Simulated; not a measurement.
Compressing MnB₂

Theory: DFT PBE, scalar-relativistic, plane waves, PAW. (420 eV cutoff, 18×18×14 k-mesh, Gaussian smearing of 0.10 eV, collinear spin)

Starting point, cell and atoms relaxed:

```
CELL_PARAMETERS angstrom
2.98328 0.00000 0.00000
-1.49164 2.58360 0.00000
0.00000 0.00000 2.93245
ATOMIC_POSITIONS crystal
Mn 0.00000 0.00000 0.00000
B 0.33333 0.66667 0.50000
B 0.66667 0.33333 0.50000
```

Cell and atoms are relaxed at each pressure within the symmetry of the start, at zero temperature, so transitions that lower the symmetry aren't seen. The k-mesh given is that at zero pressure and may differ at others. a, b and c are the lengths of the cell vectors above.

```tsv
P (GPa)	V (Å³/atom)	V/V0	a (Å)	b (Å)	c (Å)
-1	7.56	1.004	2.986	2.986	2.938
0	7.53	1.000	2.983	2.983	2.932
1	7.50	0.996	2.980	2.980	2.927
4	7.42	0.985	2.972	2.972	2.911
12	7.22	0.959	2.951	2.951	2.873
25	6.95	0.922	2.921	2.921	2.820
50	6.53	0.867	2.875	2.875	2.737
90	6.05	0.803	2.816	2.816	2.642
```

Problem. What bulk modulus and pressure derivative fit these points?

Solution. A third-order Birch–Murnaghan fit gives B0 = 260 GPa and B0' = 4.1.

Problem. Which cell vector or vectors give way most up to 90 GPa?

Solution. c: the changes are a -5.6 %, b -5.6 %, c -9.9 %.

Timing: 8 of the runs behind this (inputs of 3 atoms) needed 30 to 72 s of wall time each (median 33 s), on one thread (processor not recorded). For example: PBE cell relaxation, 72 s. The program was a development build.
